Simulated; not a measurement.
**Two runs on AgAsSe₂**

The cell is COD entry 1509200, as deposited and not checked against the literature; nothing was relaxed.

First run: DFT, PBE, all-electron PAW with datasets made for the crystal, scalar-relativistic.

Command: `dft run input.yaml --threads 1 --pin off --max-ram 3072MiB --backend cpu --events-out ev --progress --plain --runs-dir out` The run took about 76 s on 1 thread of a shared machine.

```yaml
crystal:
  lattice:
    - [1.9575001178, 1.13016322, 6.792]
    - [-1.9575001178, 1.13016322, 6.792]
    - [0.0, -2.2603264399, 6.792]
  atoms:
    - { symbol: Ag, position: [0.5, 0.5, 0.5] }
    - { symbol: As, position: [0.0, 0.0, 0.0] }
    - { symbol: Se, position: [0.26, 0.26, 0.26] }
    - { symbol: Se, position: [0.74, 0.74, 0.74] }
kpoints:
  mp_grid: { grid: [7, 7, 7] }
  band_path:
    path:
      - [0.0, 0.0, 0.0]
      - [0.5, 0.5, 0.5]
      - [0.8148748623, 0.1851251377, 0.5]
      - [0.5, -0.1851251377, 0.1851251377]
      - [0.5, 0.0, 0.0]
      - [0.0, 0.0, 0.0]
      - [0.3425625689, -0.3425625689, 0.0]
      - [0.6574374311, 0.0, 0.3425625689]
      - [0.5, 0.0, 0.5]
    npoints: 8
scf:
  occupations: { method: fermi_dirac, width: 0.03 }
hamiltonian:
  xc: pbe
  pseudopotentials: { kind: all_electron, datasets: crystal }
output:
  forces: true
  stress: true
  eigenvalues: true
  efg: { contact_densities: true }
```

Result: converged; pressure -0.58 GPa; largest force 0.592 eV/Å; gap on the k mesh 0.13 eV (the mesh can miss the band edges); 11 SCF iterations.

A second input differs as follows:

```diff
@@ -25,4 +25,5 @@
 scf:
   occupations: { method: fermi_dirac, width: 0.03 }
+  max_iter: 75
 hamiltonian:
   xc: pbe
@@ -33,3 +34,4 @@
   eigenvalues: true
   efg: { contact_densities: true }
+total_charge: 6
```

Task: What is wrong with it, and what does the program do?

Result: The fault is a charge that the system can't hold (a charged periodic cell is solved on a neutralising background, which makes energy and pressure unphysical). The run converged; pressure -5.37 GPa; largest force 0.457 eV/Å; no gap on the k mesh; 18 SCF iterations. Such numbers aren't properties of the crystal. The log ends:
```
            electrostatic potential = -7474.229458 V   contact ρ = 948348.707951 e/Å³
  atom   2  As V_zz =    +4.793975   η = 0.0000   by run symmetry: allowed
            electrostatic potential = -4513.049420 V   contact ρ = 235586.667234 e/Å³
  atom   3  Se V_zz =    +0.704410   η = 0.0000   by run symmetry: allowed
            electrostatic potential = -4707.570902 V   contact ρ = 262997.621466 e/Å³
  atom   4  Se V_zz =    +0.704410   η = 0.0000   by run symmetry: allowed
            electrostatic potential = -4707.570902 V   contact ρ = 262997.621466 e/Å³
--- Band table (eV; the first three rows and the last of 44) ---
  k-point 0: bands = ["-81.1826", "-44.6242", "-44.5264", "-44.5264", "-39.9287", "-39.9287", "-39.9286", "-39.9286", "-39.9260", "-39.9260", "-39.9241", "-39.9241", "-39.9240", "-39.9240", "-26.4002", "-26.4002", "-26.3970", "-26.3791", "-26.3791", "-4.5560", "-3.1274", "1.5691", "6.6808", "6.6808", "6.9843", "7.2255", "7.2255", "8.2304", "8.2304", "8.2384", "8.5921", "9.2744"]
  k-point 1: bands = ["-81.1826", "-44.6242", "-44.5267", "-44.5265", "-39.9287", "-39.9287", "-39.9286", "-39.9286", "-39.9260", "-39.9259", "-39.9241", "-39.9241", "-39.9240", "-39.9239", "-26.4004", "-26.4002", "-26.3968", "-26.3791", "-26.3788", "-4.3863", "-3.0702", "1.4104", "6.4868", "6.6258", "6.8904", "7.1136", "7.2240", "7.2256", "8.0538", "8.1976", "8.6804", "9.1847"]
  k-point 2: bands = ["-81.1826", "-44.6241", "-44.5273", "-44.5267", "-39.9287", "-39.9287", "-39.9286", "-39.9285", "-39.9259", "-39.9259", "-39.9241", "-39.9240", "-39.9240", "-39.9239", "-26.4008", "-26.4003", "-26.3965", "-26.3791", "-26.3783", "-3.9231", "-2.9526", "0.8789", "5.9794", "6.4303", "6.5022", "6.7999", "7.1145", "7.2893", "7.5397", "7.8053", "8.7230", "8.9444"]
  k-point 43: bands = ["-81.1826", "-44.6242", "-44.5267", "-44.5265", "-39.9287", "-39.9287", "-39.9286", "-39.9286", "-39.9260", "-39.9260", "-39.9241", "-39.9241", "-39.9240", "-39.9239", "-26.4004", "-26.4002", "-26.3968", "-26.3791", "-26.3788", "-4.3355", "-3.1660", "1.5150", "6.6907", "6.7376", "6.9007", "6.9930", "7.1873", "7.3922", "7.7284", "7.9173", "8.2699", "9.3102"]
```
